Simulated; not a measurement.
Trial inputs on AlPt

The reference input for the program (plane-wave DFT with PAW):

```yaml
crystal:
  lattice:
    - [3.091546, 0.0, 0.0]
    - [0.0, 3.091546, 0.0]
    - [0.0, 0.0, 3.091546]
  atoms:
    - { symbol: Al, position: [0.0, 0.0, 0.0] }
    - { symbol: Pt, position: [0.5, 0.5, 0.5] }
basis:
  ecutwfc: 420
kpoints:
  mp_grid: { grid: [6, 6, 6] }
hamiltonian:
  xc: pbe
scf:
  occupations: { method: gaussian, width: 0.1 }
output:
  forces: true
  stress: true
  eigenvalues: true
```

Command:

```bash
dft run input.yaml --threads 1 --pin off --max-ram 1331MiB --backend cpu --events-out ev --progress --plain --runs-dir out
```

The run converges in 6 SCF iterations on 20 irreducible k-points: pressure 0.08 GPa, no gap.

Settings here are deliberately varied, not converged. Each trial's input is given as a difference from the reference's; energies are extrapolated to zero smearing where there is one, and pressure is positive in compression. Charged cells sit in a uniform background, and their pressures hang on that convention.

Question: Trial 1:

```diff
 kpoints:
-  mp_grid: { grid: [6, 6, 6] }
+  mp_grid: { kspacing: 0.96 }
 scf:
-  occupations: { method: gaussian, width: 0.1 }
+  occupations: { method: gaussian, width: "0.02 Ry" }
 output:
-  eigenvalues: true
+  eigenvalues: false
```

What does the program give?

Answer: The run converges in 6 SCF iterations on 4 irreducible k-points: energy 30.6 meV per atom below the reference, pressure -2.09 GPa.

Question: Trial 2:

```diff
 basis:
-  ecutwfc: 420
+  ecutwfc: "10 Ha"
 scf:
-  occupations: { method: gaussian, width: 0.1 }
+  occupations: { method: cold, width: 0.25 }
+  convergence: { dr2_threshold: "1e-6 eV" }
```

How does this run end?

Answer: The run converges in 5 SCF iterations on 20 irreducible k-points: energy 315 meV per atom above the reference, pressure 1.26 GPa, no gap. It warns that the cutoff lies under the recommended one, 420 eV for these potentials; that the SCF threshold is loose for the forces; that the SCF threshold is loose for the stress.

Question: Trial 3 (one atom moved):

```diff
 crystal:
   atoms:
-    - { symbol: Al, position: [0.0, 0.0, 0.0] }
+    - { symbol: Al, position: [0.0, 0.0, 0.0646925519] }
 basis:
+  precision: f64
```

What does the program give?

Answer: The run converges in 6 SCF iterations on 40 irreducible k-points: energy 37.9 meV per atom above the reference, pressure 2.50 GPa, largest force 0.773 eV/Å, no gap.

Question: Trial 4:

```diff
 kpoints:
-  mp_grid: { grid: [6, 6, 6] }
+  mp_grid: { grid: [8, 8, 8] }
 scf:
-  occupations: { method: gaussian, width: 0.1 }
+  occupations: { method: fermi_dirac, width: 0.013 }
```

How does this run end?

Answer: The run converges in 6 SCF iterations on 35 irreducible k-points: energy 3.77 meV per atom below the reference, pressure -0.44 GPa, no gap.

Question: Trial 5:

```diff
 basis:
-  ecutwfc: 420
+  ecutwfc: 500
 hamiltonian:
-  xc: pbe
+  xc: r2scan
```

What does the program give?

Answer: The run converges in 6 SCF iterations on 20 irreducible k-points: pressure -4.50 GPa, no gap.

Question: Trial 6 (volume scaled):

```diff
 crystal:
   lattice:
-    - [3.091546, 0.0, 0.0]
-    - [0.0, 3.091546, 0.0]
-    - [0.0, 0.0, 3.091546]
+    - [3.3034088131, 0.0, 0.0]
+    - [0.0, 3.3034088131, 0.0]
+    - [0.0, 0.0, 3.3034088131]
   atoms:
-    - { symbol: Pt, position: [0.5, 0.5, 0.5] }
+    - { symbol: Pt, position: [0.5, 0.5, 0.5], spin: 3.0 }
 basis:
+  ecutrho_ratio: 10
 kpoints:
-  mp_grid: { grid: [6, 6, 6] }
+  mp_grid: { grid: [4, 4, 4] }
 scf:
-  occupations: { method: gaussian, width: 0.1 }
+  occupations: { method: fermi_dirac, width: "0.01 Ry" }
+  lower_state_search: "off"
 output:
+  populations: true
+magnetization:
+  spin_polarized: true
+  magnetic_field: 100
```

What happens?

Answer: The run converges in 16 SCF iterations on 10 irreducible k-points: pressure -22.58 GPa, no gap, cell moment 0.01 μB (in the typed magnetic field). It warns that the starting moments were lost.

Question: Trial 7:

```diff
 crystal:
   atoms:
-    - { symbol: Al, position: [0.0, 0.0, 0.0] }
-    - { symbol: Pt, position: [0.5, 0.5, 0.5] }
+    - { symbol: Al, position: [0.751, 0.143, 0.212] }
+    - { symbol: Pt, position: [1.251, 0.643, 0.712] }
+total_charge: -1
 hamiltonian:
-  xc: pbe
+  xc: lda
 scf:
-  occupations: { method: gaussian, width: 0.1 }
+  occupations: { method: fermi_dirac, width: 0.16 }
+  mixing: { mixing_beta: 0.3 }
+  max_iter: 54
```

What happens?

Answer: The program refuses the input:

```text
Error: YAML parse error: error: line 18 column 13: unknown field `mixing_beta`, expected one of algorithm, preconditioner, beta, beta_mag, beta_mag_transverse, tau, ndim, q_tf, eps_inf, rho_ref, vacuum_switching, restart, globalisation, spin_hold, negative_modes
```

Next try, without the unknown key:

```diff
 scf:
-  mixing: { mixing_beta: 0.3 }
```

The run converges in 7 SCF iterations on 20 irreducible k-points: pressure -12.40 GPa (with the neutralising background of the charged cell), no gap.

Question: Trial 8:

```diff
 basis:
-  ecutwfc: 420
+  ecutwfc: 500
 kpoints:
-  mp_grid: { grid: [6, 6, 6] }
+  mp_grid: { kspacing: 1.5 }
+  band_path: { path: [[0, 0, 0], [0.5, 0, 0], [0.5, 0.5, 0.5]], npoints: 4 }
 hamiltonian:
+  dispersion: d3bj
 scf:
-  occupations: { method: gaussian, width: 0.1 }
+  occupations: { method: fermi_dirac, width: "300 K" }
+  lower_state_search: "off"
```

How does this run end?

Answer: The run converges in 6 SCF iterations on 4 irreducible k-points: pressure 3.06 GPa, no gap.

Wall-clock times with 2 atoms in the input, where recorded: PBE+D3(BJ) single point, 2.1 s; PBE single point (6 runs), 1.3 to 6.2 s each; LDA single point, 3 s; r2SCAN single point, 3.4 s. They ran on one thread (processor not recorded). Each time covers all that its run computed. The program was a development build.
